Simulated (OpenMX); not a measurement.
Runs of OpenMX 3.8.5 on NbIr. It takes space group P4/mmm (No. 123, tetragonal). Conventional cell: a = 2.850 Å, b = 2.850 Å, c = 3.861 Å, α = 90.00°, β = 90.00°, γ = 90.00°. Around Ir (site symmetry 4/mmm) lie 8 Nb at 2.79 Å and 4 Ir at 2.85 Å. Around Nb (site symmetry 4/mmm) lie 8 Ir at 2.79 Å and 4 Nb at 2.85 Å. 

```tsv
task	potentials or basis	cell	k mesh	gap on the mesh (eV)	pressure (GPa)	largest force (eV/Å)
single point	OpenMX 2013 PBE set, Ir7.0-s3p2d2, Nb7.0-s3p2d1, grid cutoff 560 Ry	atom 1 moved by [0.0297, 0.0, 0.0402] A	7 × 7 × 5	none	-	0.61
single point	OpenMX 2013 PBE set, Ir7.0-s3p2d2, Nb7.0-s3p2d1, grid cutoff 560 Ry	atom 2 moved by [0.0297, 0.0, 0.0402] A	7 × 7 × 5	none	-	0.61
single point	OpenMX 2013 PBE set, Ir7.0-s3p2d2f1, Nb7.0-s3p2d2, grid cutoff 400 Ry	as given	9 × 9 × 7	none	10.6	-
single point	OpenMX 2013 PBE set, Ir7.0-s3p2d2, Nb7.0-s3p2d1, grid cutoff 560 Ry	as given	7 × 7 × 5	none	(a)	-
single point	OpenMX 2013 PBE set, Ir7.0-s3p2d2, Nb7.0-s3p2d1, grid cutoff 560 Ry	atom 2 moved by [-0.0297, 0.0, -0.0402] A	7 × 7 × 5	none	-	0.61
single point	OpenMX 2013 PBE set, Ir7.0-s3p2d2, Nb7.0-s3p2d1, grid cutoff 560 Ry	atom 1 moved by [-0.0297, 0.0, -0.0402] A	7 × 7 × 5	none	-	0.61
```

Alike in all rows: level PBE; no spin polarisation; smearing fermi-dirac 0.05 eV.

Task: Estimate the missing entries.

Result: (a) 12.1.

Caveats: the basis of atomic orbitals isn't converged, which shifts pressures, moduli and gaps.

A k mesh can miss the band edges, and the runs leave out spin-orbit coupling on Ir, Nb.

A gap of «none» marks a metal or a gap under the smearing width.

Time and hardware: 6 timed runs behind this (PBE single point; inputs of 2 atoms) needed 2.4 to 4 min of wall time each (median 3.3 min), on one thread of Arm Neoverse V1 or Intel Xeon Platinum 8259CL (Skylake/Cascade Lake). Launch command: `openmx NbIr.dat -nt 1 > NbIr.std`. The hosts were shared with other jobs.
